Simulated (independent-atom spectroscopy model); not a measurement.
# Neutron scattering length density of BaBiO₃

Material: BaBiO₃, density 7.976 g/cm³ (from a cell in the Crystallography Open Database). Calculated from tabulated bound coherent scattering lengths (real part) and cross sections, with absorption scaled as 1/v; nuclear scattering only.

Input settings:

```yaml
task: "neutron"
elements: ["Ba", "Bi", "O"]
counts: [1, 1, 3]
density: 7.976   # g/cm^3
wavelength: 1.54   # A
hydrogen: "none present"
```

Wavelength 1.54 Å.

| Quantity | Value |
| --- | --- |
| Scattering length density | 3.78 × 10⁻⁶ Å⁻² |
| Critical q | 0.0138 Å⁻¹ |
| Absorption coefficient | 0.0118 cm⁻¹ |
| Incoherent coefficient | 0.00193 cm⁻¹ |
| N × coherent cross section (no crystal structure) | 0.305 cm⁻¹ |
| 1/e length, absorption and incoherent | 727 mm |
| X-ray scattering length density at Cu Kα (rₑNΣf₁, Henke) | 54.4 × 10⁻⁶ Å⁻² |
